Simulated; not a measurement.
## Relativity in AgI

```xyz
4
Lattice="4.5800 0.0000 0.0000 0.0000 4.5800 0.0000 0.0000 0.0000 6.0000" Properties=species:S:1:pos:R:3 pbc="T T T"
Ag    0.0000    0.0000    0.0000
Ag    2.2900    2.2900    0.0000
I     2.2900    0.0000    1.8000
I     0.0000    2.2900    4.2000
```

Atom numbers follow the list: Ag1, Ag2, I3, I4.

Conventional cell: a = 4.580 Å, b = 4.580 Å, c = 6.000 Å, α = 90.00°, β = 90.00°, γ = 90.00°. Around Ag (atom 1) lie 4 I at 2.91 Å and 4 Ag at 3.24 Å. Around I (atom 3) lie 4 Ag at 2.91 Å.

The cell is COD entry 1509387, as deposited and not checked against the literature; nothing was relaxed.

One fixed cell is solved with PBE by PAW (frozen-core files) under different relativistic treatments. Pressure is positive in compression.

Sampling and basis: a Γ-centred 5×5×4 k mesh, Fermi–Dirac smearing of 0.01 eV, cutoff 420 eV, no spin polarisation.

| setting | P (GPa) | gap over the k mesh and a high-symmetry path (eV) | force I3 z (eV/Å) | lowest level at Γ above −25 eV, from the valence-band top or, without a gap, the Fermi level (eV) |
| --- | --- | --- | --- | --- |
| scalar-relativistic | 0.64 | 1.30 | ? | -12.73 |
| with spin–orbit coupling | 0.68 | 1.04 | ? | -12.99 |

Give the missing entry: row "with spin–orbit coupling", column "force I3 z (eV/Å)".

-0.156.

What belongs in the row "scalar-relativistic", column "force I3 z (eV/Å)"?

-0.176.

Of two timed runs behind this (inputs of 4 atoms), the shorter needed 25 s of wall time and the longer 2 min, on one thread of Intel Xeon 6975P-C (Granite Rapids) or Intel Xeon at 2.7 GHz. Launch command: `dft run input.yaml --threads 1 --pin off --max-ram 4096MiB --backend cpu --events-out ev --progress --plain --runs-dir out`. The hosts were shared with other jobs. The program was a development build.
